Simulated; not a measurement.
**RhTe: how the axes shrink under pressure**

RhTe, P6_3/mmc, a = 4.020 Å, c = 5.709 Å. The structure is a COD entry; whether it is the stable form wasn't checked. The program: r2SCAN, PAW, 500 eV, Γ-centred 12×12×8 mesh on 4 atoms, Gaussian smearing 0.10 eV; no spin polarisation. Cell and atoms are relaxed at each pressure, and no other structure is tried, so the rows at high pressure may lie past a change of phase. y = 100 ln(c/c0) with c0 = 5.7092 Å, so nearly a change in per cent. The pressures are the targets, met within 0.04 GPa.

| P (GPa) | y | 100 ln(a/a0) |
| --- | --- | --- |
| -2.0 | 0.50 | 0.53 |
| 0.0 | 0.00 | 0.00 |
| 2.0 | ? | ? |
| 5.0 | -1.09 | -1.17 |
| 10.0 | -2.02 | -2.16 |
| 20.0 | -3.56 | -3.83 |
| 40.0 | -5.92 | -6.33 |

Question: Fit y = c1 P + c2 P² to the other rows, give the linear compressibility along c, and predict the missing y.

Answer: Least squares on the rows shown. y = −0.2150 P + 0.001684 P². The linear compressibility along c is −c1/100 = 2.15 per TPa, against 2.31 along a from the same fit to the last column (its missing entry is -0.49): the crystal is about as stiff along both at low pressure. The runs next to zero pressure give 2.39 and 2.55, so a parabola over the whole range misstates the start. With a term in P³ added, the coefficient of P becomes -0.2349, 9 % more, which shows how far this figure hangs on the form. At P = 2.0 the fit asked for gives -0.42. The run gave -0.45, so the fit is 0.03 too high, within the rms miss on the fitted rows (0.05).

Run times: 7 of the runs behind this (inputs of 4 atoms) took 2.2 to 3.9 min of wall time each (median 2.9 min), on one thread of Arm Neoverse V1. Among them: r2SCAN cell relaxation, 3.9 min. Launch command: `dft run input.yaml --threads 1 --pin off --max-ram 2560MiB --backend cpu --events-out ev --progress --plain --runs-dir out`. The hosts were shared, so the times are rough. The program was a development build.
